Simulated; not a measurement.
Runs of the program on Al2O3. The structure is orthorhombic, space group Cmc2_1 (No. 36). Conventional cell: a = 9.671 Å, b = 5.504 Å, c = 4.925 Å, α = 90.00°, β = 90.00°, γ = 90.00°. Al (site symmetry 1) has 4 O at 1.68 to 1.80 Å as nearest neighbours. Around O (site symmetry m) lie 2 Al at 1.68 Å. Around O (site symmetry 1) lie 3 Al at 1.78 to 1.80 Å. Measurements of this composition are mostly on another form, of space group No. 167.

```tsv
task	level	cell	k mesh	cutoff (eV)	points for each segment of the path	mesh quality	gap on the mesh (eV)	pressure (GPa)	largest force (eV/Å)
relaxation of cell and atoms	PBEsol+D3(BJ)	relaxed	6 × 6 × 6	420	-	not flagged	4.27	0.0	-
band structure	r2SCAN	as given	6 × 6 × 6	500	10	not flagged	(a)	(c)	0.07
band structure	LDA	as given	6 × 6 × 6	420	10	not flagged	4.18	(d)	0.11
single point	PBE	as given	6 × 6 × 6	250	-	not flagged	4.19	(b)	0.30
single point	PBE	as given	3 × 3 × 3	420	-	coarse	4.35	4.6	0.17
```

Alike in all rows: potentials or basis built-in PAW; no spin polarisation; smearing fermi-dirac 0.05 eV.

Question: Fill in the values left out.

Answer: (a) 4.97; (b) 6.5; (c) 0.3; (d) -2.4.

Caveats: some runs use coarse meshes; the PAW data sets come from PBE, with cores solved anew for the run's functional, which leaves a small shift of forces and pressure (some runs); the plane-wave basis is chosen anew once the cell has moved, so the energies of steps on either side of that aren't comparable (some runs); the pressure holds a Pulay correction of +62.7 GPa for the finite cutoff (some runs); the cutoff lies under the one recommended for these potentials (some runs); odd divisions of the mesh miss points on the zone boundary, where band edges often lie, so the gap on the mesh can be too wide (some runs).

A k mesh can miss the band edges.

Wall times with 10 atoms in the input: PBE single point (2 runs), 0.96 to 2.6 s each; LDA band structure, 27 s; r2SCAN band structure, 28 s; PBEsol+D3(BJ) cell relaxation, 48 s. They ran on 4 threads of Arm Neoverse V2. Launch command: `dft run input.yaml --threads 4 --pin off --max-ram 11264MiB --backend cpu --events-out ev --progress --plain --runs-dir out`. Each time covers all that its run computed. The hosts were shared, so the times are rough. The program was a development build.
